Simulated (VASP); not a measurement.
# FeSi2 (Linzhiite) (P4/mmm) in VASP: further runs

One crystal, FeSi2 (Linzhiite), is run at these levels: r2SCAN, LDA, PBE; tasks: single point, relaxation of cell and atoms, atomic charges.

Everything below comes from runs of VASP 6.6.1. Logs are shortened: lines on timing, memory, paths and dates and some standing lists are left out, and cuts for length are marked.

## (1) The structure

It takes space group P4/mmm (No. 123, tetragonal). Conventional cell: a = 2.684 Å, b = 2.684 Å, c = 5.128 Å, α = 90.00°, β = 90.00°, γ = 90.00°. Around Fe (site symmetry 4/mmm) lie 8 Si at 2.35 Å and 4 Fe at 2.68 Å. Around Si (site symmetry 4mm) lie 4 Fe at 2.35 Å and 5 Si at 2.36 to 2.68 Å.

## (2) Single point, r2SCAN, collinear spin, ferromagnetic start

File INCAR:

```
SYSTEM = FeSi2
ALGO = Normal ; EDIFF = 1E-6
ENCUT = 520 ; ISIF = 2
ISMEAR = -1 ; ISPIN = 2
LASPH = .True. ; LCHARG = .True.
LELF = .True. ; LMAXMIX = 4
LMIXTAU = .True. ; LORBIT = 11
LREAL = .False. ; LVHAR = .True.
LWAVE = .False. ; MAGMOM = 3 0 0
METAGGA = R2SCAN ; NBANDS = 19
NELM = 100 ; PREC = Accurate
SIGMA = 0.05
```

File KPOINTS:

```
k-points
0
Gamma
  10 10 5
  0 0 0
```

File POSCAR:

```
FeSi2
1.0
    2.6840000000      0.0000000000      0.0000000000
    0.0000000000      2.6840000000      0.0000000000
    0.0000000000      0.0000000000      5.1280000000
Fe Si
1 2
Direct
    0.0000000000      0.0000000000      0.0000000000
    0.5000000000      0.5000000000      0.7300000000
    0.5000000000      0.5000000000      0.2700000000
```

Potentials or basis: VASP PAW PBE potentials, release 64 (Fe, Si).

Command:

```sh
$ cat potpaw_PBE.64/Fe/POTCAR potpaw_PBE.64/Si/POTCAR > POTCAR
$ mpirun -np 1 vasp_std > vasp.out
```

OUTCAR:

```text
SYSTEM = FeSi2
   EDIFF = 1E-6
   ENCUT = 520
   ISIF = 2
   ISMEAR = -1
   ISPIN = 2
   LASPH = .True.
   LORBIT = 11
   LREAL = .False.
   METAGGA = R2SCAN
   NELM = 100
   PREC = Accurate

 ion  position               nearest neighbor table
   1  0.000  0.000  0.000-   2 2.35   3 2.35   2 2.35   3 2.35   2 2.35   3 2.35   2 2.35   3 2.35

   2  0.500  0.500  0.730-   1 2.35   1 2.35   1 2.35   1 2.35   3 2.36   3 2.77
   3  0.500  0.500  0.270-   1 2.35   1 2.35   1 2.35   1 2.35   2 2.36   2 2.77

  LATTYP: Found a simple tetragonal cell.
 ALAT       =     2.6840000000
 C/A-ratio  =     1.9105812221

  Lattice vectors:

 A1 = (   2.6840000000,   0.0000000000,   0.0000000000)
 A2 = (   0.0000000000,   2.6840000000,   0.0000000000)
 A3 = (   0.0000000000,   0.0000000000,   5.1280000000)

Analysis of symmetry for initial positions (statically):
=====================================================================
 Subroutine PRICEL returns:
 Original cell was already a primitive cell.

 Routine SETGRP: Setting up the symmetry group for a
 simple tetragonal supercell.

 Subroutine GETGRP returns: Found 16 space group operations
 (whereof 16 operations were pure point group operations)
 out of a pool of 16 trial point group operations.

The static configuration has the point symmetry D_4h.

Analysis of symmetry for dynamics (positions and initial velocities):
=====================================================================
 Subroutine PRICEL returns:
 Original cell was already a primitive cell.

 Routine SETGRP: Setting up the symmetry group for a
 simple tetragonal supercell.

 Subroutine GETGRP returns: Found 16 space group operations
 (whereof 16 operations were pure point group operations)
 out of a pool of 16 trial point group operations.

The dynamic configuration has the point symmetry D_4h.

Analysis of structural, dynamic, and magnetic symmetry:
=====================================================================
 Subroutine PRICEL returns:
 Original cell was already a primitive cell.

 Routine SETGRP: Setting up the symmetry group for a
 simple tetragonal supercell.

 Subroutine GETGRP returns: Found 16 space group operations
 (whereof 16 operations were pure point group operations)
 out of a pool of 16 trial point group operations.

The overall configuration has the point symmetry D_4h.

 Subroutine INISYM returns: Found 16 space group operations
 (whereof 16 operations are pure point group operations),
 and found     1 'primitive' translations

----------------------------------------------------------------------------------------

                                     Primitive cell

  volume of cell :      36.9414

  direct lattice vectors                    reciprocal lattice vectors
     2.684000000  0.000000000  0.000000000     0.372578241  0.000000000  0.000000000
     0.000000000  2.684000000  0.000000000     0.000000000  0.372578241  0.000000000
     0.000000000  0.000000000  5.128000000     0.000000000  0.000000000  0.195007800

  length of vectors
     2.684000000  2.684000000  5.128000000     0.372578241  0.372578241  0.195007800

  position of ions in fractional coordinates (direct lattice)
     0.000000000  0.000000000  0.000000000
     0.500000000  0.500000000  0.730000000
     0.500000000  0.500000000  0.270000000

  ion indices of the primitive-cell ions
   primitive index   ion index
                 1           1
                 2           2
                 3           3

----------------------------------------------------------------------------------------

 KPOINTS: k-points

Automatic generation of k-mesh.
 Grid dimensions read from file:
 generate k-points for:   10   10    5

 Generating k-lattice:

  Cartesian coordinates                     Fractional coordinates (reciprocal lattice)
     0.037257824  0.000000000  0.000000000     0.100000000  0.000000000  0.000000000
     0.000000000  0.037257824  0.000000000     0.000000000  0.100000000  0.000000000
     0.000000000  0.000000000  0.039001560     0.000000000  0.000000000  0.200000000

  Length of vectors
     0.037257824  0.037257824  0.039001560

  Shift w.r.t. Gamma in fractional coordinates (k-lattice)
     0.000000000  0.000000000  0.000000000

 Subroutine IBZKPT returns following result:
 ===========================================

 Found     63 irreducible k-points:

 Following reciprocal coordinates:
            Coordinates               Weight
  0.000000  0.000000  0.000000      1.000000
  0.100000  0.000000  0.000000      4.000000
  0.200000  0.000000  0.000000      4.000000
  0.300000  0.000000  0.000000      4.000000
  0.400000  0.000000  0.000000      4.000000
  0.500000  0.000000  0.000000      2.000000
[... 16 lines left out ...]
  0.100000  0.000000  0.200000      8.000000
  0.200000  0.000000  0.200000      8.000000
 [... further k-points ...]
   k-points           NKPTS =     63   k-points in BZ     NKDIM =     63   number of bands    NBANDS=     19
   number of dos      NEDOS =    301   number of ions     NIONS =      3
   total plane-waves  NPLWV =  16000
   dimension x,y,z NGX =    20 NGY =   20 NGZ =   40
   dimension x,y,z NGXF=    40 NGYF=   40 NGZF=   80
   ions per type =               1   2
   NGX,Y,Z   is equivalent  to a cutoff of  12.39, 12.39, 12.97 a.u.
   NGXF,Y,Z  is equivalent  to a cutoff of  24.78, 24.78, 25.94 a.u.
 SYSTEM =  FeSi2
   PREC   = accura    normal or accurate (medium, high low for compatibility)
   ISTART =      0    job   : 0-new  1-cont  2-samecut
   ICHARG =      2    charge: 1-file 2-atom 10-const
   ISPIN  =      2    spin polarized calculation?
   LNONCOLLINEAR =      F non collinear calculations
   LSORBIT =      F    spin-orbit coupling
   LASPH  =      T    aspherical Exc in radial PAW
   ENCUT  =  520.0 eV  38.22 Ry    6.18 a.u.   4.99  4.99  9.53*2*pi/ulx,y,z
   NELM   =    100;   NELMIN=  2; NELMDL= -5     # of ELM steps
   EDIFF  = 0.1E-05   stopping-criterion for ELM
[... 8 lines left out ...]
   TEBEG  =    0.0;   TEEND  =   0.0 temperature during run
   PSTRESS=    0.0 pullay stress
   NELECT =      16.0000    total number of electrons
   NUPDOWN=      -1.0000    fix difference up-down
   EMIN   =  10.00;   EMAX   =-10.00  energy-range for DOS
   EFERMI =   0.00;   METHOD = LEGACY
   ISMEAR =    -1;   SIGMA  =   0.05  broadening in eV -4-tet -1-fermi 0-gaus
   EFERMI_NEDOS =   21; number of points for ismear=-14 and -15
   IALGO  =     38    algorithm
   IMIX   =      4    mixing-type and parameters
     AMIX     =   0.40;   BMIX     =  1.00
     AMIX_MAG =   1.60;   BMIX_MAG =  1.00
  volume/ion in A,a.u.               =      12.31        83.10
  Fermi-wavevector in a.u.,A,eV,Ry     =   1.238636  2.340683 20.874330  1.534220
  Thomas-Fermi vector in A             =   2.373153
   LORBIT       =     11    0 simple, 1 ext, 2 COOP (PROOUT), +10 PAW based schemes
   METAGGA = R2SCAN    functional components
   LHFCALC =     F    Hartree Fock is set to
   AEXX    =    0.0000 exact exchange contribution
   IVDW    =     0    specifies the selected vdW correction
   LEPSILON=     F    determine dielectric tensor
   LRPA    =     F    only Hartree local field effects (RPA)
 spin polarized calculation
  energy-cutoff  :      520.00
  volume of cell :       36.94
 maximum number of plane-waves:      1012
 NGX is ok and might be reduce to    20
   NGX =  9   NGY =  9   NGZ = 19

 number of electron      15.9999999 magnetization       0.1618408

 Free energy of the ion-electron system (eV)
  ---------------------------------------------------
  ext. energy  EPLUGINS =         0.00000000
  ---------------------------------------------------
  free energy    TOTEN  =       -32.56735294 eV

  energy without entropy =      -32.56118034  energy(sigma->0) =      -32.56426664

 E-fermi :  10.0377     XC(G=0): -12.7957

 val. band max:       10.0324222762   @ k =   0.5000   0.1000   0.0000
 cond. band min:      10.0419728832   @ k =   0.5000   0.0000   0.0000
 fundamental gap:      0.0095506070
 Fermi energy:        10.0377077163

 spin component 1

 k-point     1 :       0.0000    0.0000    0.0000
  band No.  band energies     occupation
      1      -4.7177      1.00000
      2       0.3116      1.00000
      3       1.5733      1.00000
      4       6.1838      1.00000
      5       8.1953      1.00000
      6       8.3198      1.00000
[... 11 lines left out ...]
     18      21.9977      0.00000
     19      25.3369      0.00000

 k-point     2 :       0.1000    0.0000    0.0000
  band No.  band energies     occupation
      1      -4.5030      1.00000
      2       0.4632      1.00000
      3       1.7770      1.00000
      4       6.1701      1.00000
      5       8.1367      1.00000
      6       8.1783      1.00000
[... 11 lines left out ...]
     18      22.2625      0.00000
     19      26.0506      0.00000

 k-point     3 :       0.2000    0.0000    0.0000
  band No.  band energies     occupation
      1      -3.8672      1.00000
      2       0.9019      1.00000
      3       2.3727      1.00000
      4       5.9055      1.00000
      5       7.6460      1.00000
      6       7.9996      1.00000
[... 434 lines left out ...]
      1      -4.2709      1.00000
      2      -0.8984      1.00000
      3       3.3649      1.00000
      4       6.1816      1.00000
      5       7.8946      1.00000
      6       8.3156      1.00000
[... 11 lines left out ...]
     18      23.7963      0.00000
     19      26.4636      0.00000

 k-point    24 :       0.2000    0.0000    0.2000
  band No.  band energies     occupation
      1      -3.6387      1.00000
      2      -0.3624      1.00000
      3       3.8272      1.00000
      4       5.9560      1.00000
      5       7.4377      1.00000
      6       8.0756      1.00000
[... 11 lines left out ...]
     18      24.3320      0.00000
     19      27.6411      0.00000

 [... further k-points ...]

 spin component 2

 k-point     1 :       0.0000    0.0000    0.0000
  band No.  band energies     occupation
      1      -4.7416      1.00000
      2       0.2727      1.00000
      3       1.5888      1.00000
      4       6.6573      1.00000
      5       8.4275      1.00000
      6       8.4544      1.00000
[... 11 lines left out ...]
     18      21.9908      0.00000
     19      25.3250      0.00000

 k-point     2 :       0.1000    0.0000    0.0000
  band No.  band energies     occupation
      1      -4.5266      1.00000
      2       0.4255      1.00000
      3       1.7924      1.00000
      4       6.6198      1.00000
      5       8.2599      1.00000
      6       8.4054      1.00000
[... 11 lines left out ...]
     18      22.2563      0.00000
     19      26.0467      0.00000

 k-point     3 :       0.2000    0.0000    0.0000
  band No.  band energies     occupation
      1      -3.8897      1.00000
      2       0.8683      1.00000
      3       2.3880      1.00000
      4       6.2256      1.00000
      5       7.7376      1.00000
      6       8.2339      1.00000
[... 434 lines left out ...]
      1      -4.2954      1.00000
      2      -0.9204      1.00000
      3       3.3772      1.00000
      4       6.6342      1.00000
      5       8.0511      1.00000
      6       8.4708      1.00000
[... 11 lines left out ...]
     18      23.7907      0.00000
     19      26.4619      0.00000

 k-point    24 :       0.2000    0.0000    0.2000
  band No.  band energies     occupation
      1      -3.6619      1.00000
      2      -0.3839      1.00000
      3       3.8441      1.00000
      4       6.2905      1.00000
      5       7.5462      1.00000
      6       8.2532      1.00000
[... 11 lines left out ...]
     18      24.3263      0.00000
     19      27.6578      0.00000

 [... further k-points ...]

------------------------ aborting loop because EDIFF is reached ----------------------------------------

  FORCE on cell =-STRESS in cart. coord.  units (eV):
  Direction    XX          YY          ZZ          XY          YZ          ZX
  --------------------------------------------------------------------------------------
  -------------------------------------------------------------------------------------
  Total        0.0266303      0.0266303     -0.6577339      0.0000000      0.0000000      0.0000000
  in kB        1.1549796      1.1549796    -28.5264519      0.0000000      0.0000000      0.0000000
  external PRESSURE =      -8.7388309 kB  Pullay stress =       0.0000000 kB

 VOLUME and BASIS-vectors are now :
 -----------------------------------------------------------------------------
  energy-cutoff  :      520.00
  volume of cell :       36.94
      direct lattice vectors                 reciprocal lattice vectors
     2.684000000  0.000000000  0.000000000     0.372578241  0.000000000  0.000000000
     0.000000000  2.684000000  0.000000000     0.000000000  0.372578241  0.000000000
     0.000000000  0.000000000  5.128000000     0.000000000  0.000000000  0.195007800

 POSITION                                       TOTAL-FORCE (eV/Angst)
 -----------------------------------------------------------------------------------
      0.00000      0.00000      0.00000         0.000000      0.000000      0.000000
      1.34200      1.34200      3.74344        -0.000000      0.000000     -0.172955
      1.34200      1.34200      1.38456         0.000000      0.000000      0.172955
 -----------------------------------------------------------------------------------
    total drift:                               -0.000000     -0.000000      0.000000

  FREE ENERGIE OF THE ION-ELECTRON SYSTEM (eV)
  ---------------------------------------------------
  free  energy   TOTEN  =       -32.5673529429 eV

  energy  without entropy=      -32.5611803426  energy(sigma->0) =      -32.56426664

 total charge

# of ion       s       p       d       tot
------------------------------------------
    1        0.473   0.730   6.687   7.889
    2        0.723   0.909   0.000   1.632
    3        0.723   0.909   0.000   1.632
--------------------------------------------------
tot          1.918   2.548   6.687  11.153

 magnetization (x)

# of ion       s       p       d       tot
------------------------------------------
    1       -0.001  -0.008   0.198   0.190
    2       -0.001  -0.004   0.000  -0.005
    3       -0.001  -0.004   0.000  -0.005
--------------------------------------------------
tot         -0.004  -0.016   0.198   0.179
```

Run time: 3 min. Hardware: 1 thread of AMD EPYC 9R45 (Zen 5), shared host; peak memory 0.18 GiB.

Results:

```yaml
Free_energy: -32.5674 eV
Pressure: -0.9 GPa
Largest_force: 0.173 eV/Å
Band_gap_on_the_k_mesh: none (metal or under the smearing width)
Net_moment: 0.16 μB per cell
Site_moments: Fe +0.19; Si -0.01 μB
Valence_electrons_inside_the_program's_atomic_spheres: Fe 7.89; Si 1.63
```

Forces on the atoms (eV/Å):
```
Fe   0.000  0.000  0.000
Si   0.000  0.000 -0.173
Si   0.000  0.000  0.173
```

Stress tensor (GPa, compression positive):
```
 0.12  0.00  0.00
 0.00  0.12  0.00
 0.00  0.00 -2.85
```

Levels at points of the mesh, in eV from the Fermi level:
Spin up:
```
           k point  band 5  band 6  band 7  band 8  band 9  band 10  band 11  band 12
(0.00, 0.00, 0.00)   -1.84   -1.72   -1.72   -0.93    4.84     4.84     6.87     7.45
(0.50, 0.00, 0.00)   -4.17   -3.37   -2.40   -1.30    0.00     1.46     2.40     8.23
(0.50, 0.50, 0.00)   -4.79   -3.50   -2.42   -0.01    0.83     2.74     3.12     3.12
```
Spin down:
| k point | band 6 | band 7 | band 8 | band 9 | band 10 | band 11 |
| --- | --- | --- | --- | --- | --- | --- |
| (0.00, 0.00, 0.00) | -1.58 | -1.58 | -0.87 | 4.82 | 4.82 | 6.86 |
| (0.50, 0.00, 0.00) | -3.08 | -2.36 | -1.15 | 0.42 | 1.58 | 2.68 |
| (0.50, 0.50, 0.00) | -3.50 | -2.26 | 0.71 | 0.80 | 2.89 | 3.14 |

Caveat: the PAW data sets were made with another functional, which shifts forces and pressure a little.

[end of part 1 of 2]
